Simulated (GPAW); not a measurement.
C:

```
CELL_PARAMETERS angstrom
2.52210 0.00000 0.00000
-1.26105 2.18420 0.00000
0.00000 0.00000 8.23710
ATOMIC_POSITIONS crystal
C 0.66667 0.33333 0.84375
C 0.33333 0.66667 0.34375
C 0.66667 0.33333 0.65625
C 0.33333 0.66667 0.15625
C 0.00000 0.00000 0.90625
C 0.00000 0.00000 0.40625
C 0.00000 0.00000 0.59375
C 0.00000 0.00000 0.09375
```

This is a hexagonal form of diamond, not graphite.

| Quantity | Value |
| --- | --- |
| Program | GPAW 26.7.0 |
| Task | relaxation of cell and atoms |
| Functional | revPBE |
| Dispersion | D4 |
| Potentials or basis | the program's PAW data sets (release 1.2.1) made for this functional |
| Cutoff | 800 eV |
| Basis | pw |
| k mesh | 7 × 7 × 2 |
| Occupations | fermi-dirac, width 0.05 eV |
| Spin | no spin polarisation |

At the start: pressure -6.3 GPa; volume 5.67 Å³/atom.

Question: Where does the relaxation end?

Answer: Over 7 steps the energy falls by 3.6 meV/atom and the volume is 5.59 Å³/atom (-1.5 %); space group P6_3/mmc (No. 194, to 0.05 Å).

The path:
```
step  energy change (eV)  largest force (eV/Å)  pressure (GPa)  volume (Å³)
   1              0.0000                0.3291           -6.35        45.38
   2             -0.0112                0.0861           -5.87        45.32
   3             -0.0165                0.0823           -4.92        45.22
   4             -0.0213                0.1627           -3.53        45.08
   5             -0.0270                0.1697           -1.03        44.82
   6             -0.0287                0.0753            0.14        44.70
   7             -0.0290                0.0095            0.20        44.70
```

Final structure:
```
C
1.0
     2.50139    0.00000    0.00000
    -1.25070    2.16627    0.00000
     0.00000    0.00000    8.24845
C
8
Direct
  0.66667 0.33333 0.84445
  0.33333 0.66667 0.34445
  0.66667 0.33333 0.65555
  0.33333 0.66667 0.15555
  0.00000 0.00000 0.90705
  0.00000 0.00000 0.40705
  0.00000 0.00000 0.59295
  0.00000 0.00000 0.09295
```

Caveat: the k mesh is coarse; the real-space grid changes only in steps as the cell moves.

Time and hardware: the revPBE+D4 cell relaxation behind this (8 atoms in its input) took 2 min (wall time) on one thread of Intel Xeon 6975P-C (Granite Rapids). The host was shared with other jobs.
